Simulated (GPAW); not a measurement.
# Si (P6/mmm) in GPAW: settings compared

Aim: see how the results for Si move with the level of theory and the settings. Levels: r2SCAN, r4SCAN. Tasks: single point, relaxation of cell and atoms.

All numbers are computed with GPAW 26.7.0; they aren't measurements. Logs are shortened: lines on timing, memory, paths and dates and some standing lists are left out, and cuts for length are marked. The log counts tension as positive stress, the text compression.

## (1) Starting point

It takes space group P6/mmm (No. 191, hexagonal). The conventional cell has a = 2.621 Å, b = 2.621 Å, c = 2.466 Å, α = 90.00°, β = 90.00°, γ = 120.00°. Si (site symmetry 6/mmm) is surrounded by 8 Si at 2.47 to 2.62 Å.

This isn't the form of Si at room conditions, which is diamond.

## (2) Single point, r2SCAN

File run.py:

```python
from ase import Atoms
from ase.dft.bandgap import bandgap
from ase.io import write
from ase.units import GPa
from gpaw import GPAW, PW

atoms = Atoms(['Si'],
              cell=[[2.6205428149, 0.0, 0.0],
                    [-1.3102714075, 2.2694566494, 0.0],
                    [0.0, 0.0, 2.46635439]],
              scaled_positions=[[0.0, 0.0, 0.0]],
              pbc=True)

calc = GPAW(mode=PW(500),
            xc='MGGA_X_R2SCAN+MGGA_C_R2SCAN',
            kpts={'size': (9, 9, 9), 'gamma': True},
            occupations={'name': 'fermi-dirac', 'width': 0.05},
            nbands=8,
            maxiter=120,
            txt='gpaw.txt')
atoms.calc = calc
energy = atoms.get_potential_energy()
forces = atoms.get_forces()
stress = atoms.get_stress()
calc.write('gs.gpw')
write('result.traj', atoms)
print(f'Energy: {energy:.6f} eV')
print('Forces (eV/A):')
print(forces.round(4))
print('Stress (GPa):', (stress / GPa).round(3))
print('Fermi level:', round(calc.get_fermi_level(), 4), 'eV')
print(f'Gap: {bandgap(calc)[0]:.4f} eV, direct: {bandgap(calc, direct=True)[0]:.4f} eV')
```

Potentials or basis: GPAW PAW data sets (gpaw-data 1.2.1), pw.

On the command line:

```console
$ OMP_NUM_THREADS=1 python run.py
```

gpaw.txt:

```text
__  _  _
 | _ |_)|_||  |
 |__||  | ||/\| - 26.7.0

Input parameters:
  mode=PW(ecut=500.0),
  kpts=MonkhorstPack(size=(9, 9, 9), gamma=True),
  maxiter=120,
  nbands=8,
  occupations=Occupations(name='fermi-dirac', width=0.05),
  xc=XC(name='MGGA_X_R2SCAN+MGGA_C_R2SCAN')

Diagonalizing LCAO Hamiltonian
Converting LCAO to pw mode

       Si

Atoms  # Å, Bohr magnetons
|   | symbol |        x |        y |        z |    initial magnetic moments |
|---|--------|----------|----------|----------|-----------------------------|
| 0 |     Si | 0.000000 | 0.000000 | 0.000000 | ( 0.0000,  0.0000,  0.0000) |

Unit cell  # Å
| periodic |         x |        y |        z |  lengths |     angles |
|----------|-----------|----------|----------|----------|------------|
|      yes |  2.620543 | 0.000000 | 0.000000 | 2.620543 |  90.000000 |
|      yes | -1.310271 | 2.269457 | 0.000000 | 2.620543 |  90.000000 |
|      yes |  0.000000 | 0.000000 | 2.466354 | 2.466354 | 120.000000 |

Number of symmetries: 24
Symmetry operations  # r_c * U_cc + t_c -> r_c
|    | kind |            matrix            |
|----|------|------------------------------|
|  0 |  σ   |  1, 1, 0,  0,-1, 0,  0, 0, 1 |
|  1 |  C2  |  1, 1, 0,  0,-1, 0,  0, 0,-1 |
|  2 |  C6  |  1, 1, 0, -1, 0, 0,  0, 0, 1 |
|  3 |  S6  |  1, 1, 0, -1, 0, 0,  0, 0,-1 |
|  4 |  E   |  1, 0, 0,  0, 1, 0,  0, 0, 1 |
|  5 |  σ   |  1, 0, 0,  0, 1, 0,  0, 0,-1 |
|  6 |  σ   |  1, 0, 0, -1,-1, 0,  0, 0, 1 |
|  7 |  C2  |  1, 0, 0, -1,-1, 0,  0, 0,-1 |
|  8 |  σ   |  0, 1, 0,  1, 0, 0,  0, 0, 1 |
|  9 |  C2  |  0, 1, 0,  1, 0, 0,  0, 0,-1 |
| 10 |  C3  |  0, 1, 0, -1,-1, 0,  0, 0, 1 |
| 11 |  S3  |  0, 1, 0, -1,-1, 0,  0, 0,-1 |
| 12 |  C6  |  0,-1, 0,  1, 1, 0,  0, 0, 1 |
| 13 |  S6  |  0,-1, 0,  1, 1, 0,  0, 0,-1 |
| 14 |  σ   |  0,-1, 0, -1, 0, 0,  0, 0, 1 |
| 15 |  C2  |  0,-1, 0, -1, 0, 0,  0, 0,-1 |
| 16 |  σ   | -1, 0, 0,  1, 1, 0,  0, 0, 1 |
| 17 |  C2  | -1, 0, 0,  1, 1, 0,  0, 0,-1 |
| 18 |  C2  | -1, 0, 0,  0,-1, 0,  0, 0, 1 |
| 19 |  i   | -1, 0, 0,  0,-1, 0,  0, 0,-1 |
| 20 |  C3  | -1,-1, 0,  1, 0, 0,  0, 0, 1 |
| 21 |  S3  | -1,-1, 0,  1, 0, 0,  0, 0,-1 |
| 22 |  σ   | -1,-1, 0,  0, 1, 0,  0, 0, 1 |
| 23 |  C2  | -1,-1, 0,  0, 1, 0,  0, 0,-1 |

BZ-sampling:
  Number of BZ points: 729
  Number of IBZ points: 60

  Monkhorst-Pack size: [9, 9, 9]
  Monkhorst-Pack shift: [0, 0, 0]

K-points  # in reciprocal-cell coordinates
|     |                                coordinates |     weight |
|-----|--------------------------------------------|------------|
|   0 | (  0.00000000,   0.00000000,   0.00000000) | 0.00137174 |
|   1 | (  0.00000000,   0.00000000,   0.11111111) | 0.00274348 |
|   2 | (  0.00000000,   0.00000000,   0.22222222) | 0.00274348 |
|   3 | (  0.00000000,   0.00000000,   0.33333333) | 0.00274348 |
|   4 | (  0.00000000,   0.00000000,   0.44444444) | 0.00274348 |
|   5 | (  0.11111111,   0.00000000,   0.00000000) | 0.00823045 |
|   6 | (  0.11111111,   0.00000000,   0.11111111) | 0.01646091 |
|   7 | (  0.11111111,   0.00000000,   0.22222222) | 0.01646091 |
|   8 | (  0.11111111,   0.00000000,   0.33333333) | 0.01646091 |
|   9 | (  0.11111111,   0.00000000,   0.44444444) | 0.01646091 |
| ... |                                            |            |
|  59 | (  0.44444444,   0.44444444,   0.44444444) | 0.01646091 |

Plane wave coefficients: 393
Cutoff: 500.0 eV

Spin-components: 1 (collinear spins)
Bands:           8
Projectors:      5
Spin-degeneracy: 2
Datatype:        complex128

Parallelization:
  kpt:    1
  domain: 1
  band:   1

Density:
  Valence electrons: 4.0
  Components: 1
  Grid points: [14 14 14]
  Charge: 0.0  # |e|

Potential:
  Grid points: [14 14 14]

species:
  Si:
    name:    Silicon
    Z:       14.0
    valence: 4
    core:    10
    charge:  0.0  # [|e|]
    compensation charges:
      type: gauss
      rc: 0.33  # [Å]
      lmax: 2
    cutoffs:
      filter: 1.86  # [Å]
      core: 2.06  # [Å]
    projectors
    | kind |    occ | energy [eV] | rcut [Å] |
    |------|--------|-------------|----------|
    |   3s |  2.000 |     -10.812 |    1.058 |
    |   3p |  2.000 |      -4.081 |    1.058 |
    |    s |        |      16.399 |    1.058 |
    |    p |        |      23.130 |    1.058 |
    |    d |        |       0.000 |    1.058 |

    Using partial waves for Si as LCAO basis

Reference energy: -7886.344250  # eV

eigensolver:
  PPCG
  Converge bands: occupied
  niter=2

density mixing:
  MSR1-Mixer
  Pratt-step length: 0.05
  Maximum mixing coefficient: 0.75
  Old densities: 10
  SVD Regularization: 0.005
  Good broyden scale: 1.0
  Trust region scale: 1.0
  Backstep threshold: 4.0
  History deletion threshold: 6.0
  Fourier metric: weight=20.0, sigma=0.015

occupation numbers:
  Fermi-Dirac:
    width: 0.0500  # eV

poisson solver:
  ecut: 4000.0  # eV

xc functional:
  name: MGGA_X_R2SCAN+MGGA_C_R2SCAN with 2 nearest neighbor stencil

convergence criteria:
- Maximum [total energy] change in last 3 cyles: 0.0005 eV / valence electron
- Maximum integral of absolute [dens]ity change: 0.0001 electrons / valence electron
- Maximum integral of absolute [eigenst]ate change: 4e-08 eV^2 / valence electron
maximum number of iterations: 120

SCF iterations
|iter     | |      energy | eigst |  dens |
|---------|-|-------------|-------|-------|
|iter:   1| |   -8.632663 | -0.09 |       |
|iter:   2| |   -8.146236 | -1.70 | -1.15 |
|iter:   3| |-7585.339124 | +3.92 | -1.13 |
|iter:   4| |   -5.202742 | +2.86 | +1.44 |
|iter:   5| |   -8.177825 | +0.01 | -1.03 |
|iter:   6| |   -8.189353 | -2.81 | -1.72 |
|iter:   7| |   -8.189209 | -4.22 | -1.91 |
|iter:   8| |   -8.189205c| -4.77 | -2.27 |
|iter:   9| |   -8.189203c| -5.93 | -3.26 |
|iter:  10| |   -8.189202c| -7.48c| -3.53 |
|iter:  11| |   -8.189202c| -7.62c| -4.68c|

Converged in 11 steps
Energy contributions relative to reference atoms: (reference = -7886.344250)

Energy contributions:
  Kinetic:           3.332230
  Coulomb:          -1.717352
  Zero:             -0.026098
  External:          0.000000
  Xc:               -9.775537
  Entropy:          -0.004889
  Spinorbit:         0.000000
  ----------------------------
  Free energy:      -8.191647
  Extrapolated:     -8.189202

dipole moment: (-2.846972, -4.931101, -5.358922)  # |e|*Ang

Fermi level: 9.151
Eigenvalues  # (at kpt = [0.000, 0.000, 0.000])
| band index |      eig [eV] | occ [0-2] |
|------------|---------------|-----------|
|          0 |        -5.926 |     2.000 |
|          1 |        16.879 |     0.000 |
|          2 |        17.449 |     0.000 |
|          3 |        20.092 |     0.000 |
|          4 |        20.092 |     0.000 |
|          5 |        22.027 |     0.000 |
|          6 |        22.027 |     0.000 |
|          7 |        28.018 |     0.000 |

No gap
No difference between direct/indirect transitions

Forces  # eV/Ang
|       x |       y |       z |
|---------|---------|---------|
| 0.00000 | 0.00000 | 0.00000 |  # Si   0

Stress tensor  # eV/Ang^3
|         x |         y |         z |
|-----------|-----------|-----------|
| -0.018828 | -0.000000 |  0.000000 |
| -0.000000 | -0.018828 |  0.000000 |
|  0.000000 |  0.000000 | -0.018437 |

# Writing to gs.gpw (mode='')
```

Wall time 10 s (1 thread of Arm Neoverse V2, shared host); peak memory 0.15 GiB.

Results:

```yaml
Free_energy: -8.1916 eV
Pressure: 3.0 GPa
Band_gap_on_the_k_mesh: none (metal or under the smearing width)
```

Caveat: the cutoff is short for stress and forces, so pressures can be off by a GPa or more; the PAW data sets were made with another functional, which shifts forces and pressure a little.

## (3) Relaxation of cell and atoms, r4SCAN, target pressure -1 GPa, at which the enthalpy is minimised

File run.py:

```python
from ase.filters import FrechetCellFilter
from ase.io import read, write
from ase.optimize import LBFGS
from ase.units import GPa
from gpaw import GPAW, PW

atoms = read('Si.cif')

calc = GPAW(mode=PW(600),
            xc='MGGA_X_R4SCAN+MGGA_C_R2SCAN',
            kpts={'size': (9, 9, 9), 'gamma': True},
            occupations={'name': 'fermi-dirac', 'width': 0.05},
            nbands=8,
            convergence={'density': 1e-06, 'energy': 1e-06, 'eigenstates': 1e-10},
            maxiter=150,
            txt='gpaw.txt')
atoms.calc = calc
opt = LBFGS(FrechetCellFilter(atoms, scalar_pressure=-1 * GPa), trajectory='relax.traj', logfile='-')
done = opt.run(fmax=0.05, steps=60)
calc.write('gs.gpw')
write('result.traj', atoms)
print('Converged:', done)
print('Cell:', atoms.cell.cellpar().round(4))
print('Volume:', round(atoms.get_volume(), 4))
print(atoms.get_scaled_positions().round(5))
```

File Si.cif:

```cif
data_Si
_cell_length_a 2.62054281
_cell_length_b 2.62054281
_cell_length_c 2.46635439
_cell_angle_alpha 90.00000000
_cell_angle_beta 90.00000000
_cell_angle_gamma 120.00000000
_space_group_name_H-M_alt 'P1'
_space_group_name_Hall 'P 1'
_space_group_IT_number 1
loop_
_space_group_symop_operation_xyz
'x,y,z'
loop_
_atom_site_label
_atom_site_type_symbol
_atom_site_symmetry_multiplicity
_atom_site_Wyckoff_symbol
_atom_site_fract_x
_atom_site_fract_y
_atom_site_fract_z
_atom_site_occupancy
Si1 Si 1 a 0.0000000000 0.0000000000 0.0000000000 1
```

Potentials or basis: GPAW PAW data sets (gpaw-data 1.2.1), pw.

On the command line:

```console
$ OMP_NUM_THREADS=1 python run.py
```

Run time: 8.7 min. Hardware: 1 thread of Arm Neoverse V1, shared host; peak memory 0.43 GiB.

It converged, with:

```yaml
Free_energy: -8.4237 eV
Relaxed_volume: 15.36 Å³/atom
Relaxed_cell: a = 2.707 Å, b = 2.707 Å, c = 2.421 Å, α = 90.00°, β = 90.00°, γ = 120.00°
Space_group_after_relaxing_to_0.05_Å: P6/mmm (No. 191)
Energy_change_on_relaxing_the_enthalpy_is_what_falls: -18.0 meV/atom
Ionic_steps: 22
Pressure_after_relaxing: -1.1 GPa
Band_gap_on_the_k_mesh: none (metal or under the smearing width)
```

Stress tensor (GPa, compression positive):
```
-1.13  0.00  0.00
 0.00 -1.13  0.00
 0.00  0.00 -1.00
```

Step by step:
```tsv
step	energy change (eV)	largest force (eV/Å)	pressure (GPa)	volume (Å³)
1	0.0000	0.0000	2.80	14.67
2	-0.0027	0.0000	0.97	14.89
3	-0.0020	0.0000	-1.04	15.14
4	-0.0020	0.0000	-1.14	15.17
5	-0.0024	0.0000	-0.92	15.11
6	-0.0010	0.0000	-0.79	15.07
7	-0.0022	0.0000	-0.95	15.12
8	-0.0023	0.0000	-0.89	15.14
9	-0.0025	0.0000	-0.94	15.11
10	-0.0008	0.0000	-0.80	15.07
11	-0.0022	0.0000	-0.95	15.12
12	-0.0022	0.0000	-0.91	15.14
13	-0.0025	0.0000	-0.93	15.10
14	0.0077	0.0000	-0.50	15.02
15	-0.0023	0.0000	-0.94	15.12
16	-0.0021	0.0000	-0.93	15.13
17	-0.0022	0.0000	-0.88	15.09
18	-0.0056	0.0000	-0.68	15.18
19	0.0262	0.0000	0.32	14.95
20	-0.0183	0.0000	-0.43	15.27
21	-0.0178	0.0000	-1.09	15.34
22	-0.0180	0.0000	-1.09	15.36
```

Final structure:
```
Si
1.0
     2.70657    0.00000    0.00000
    -1.35328    2.34396    0.00000
     0.00000    0.00000    2.42078
Si
1
Direct
  0.00000 0.00000 0.00000
```

Levels at points of the mesh, in eV from the Fermi level:
| k point | band 1 | band 2 | band 3 | band 4 |
| --- | --- | --- | --- | --- |
| (0.00, 0.00, 0.00) | -14.45 | 7.86 | 9.57 | 9.57 |

Caveat: the real-space grid changes only in steps as the cell moves; the PAW data sets were made with another functional, which shifts forces and pressure a little.
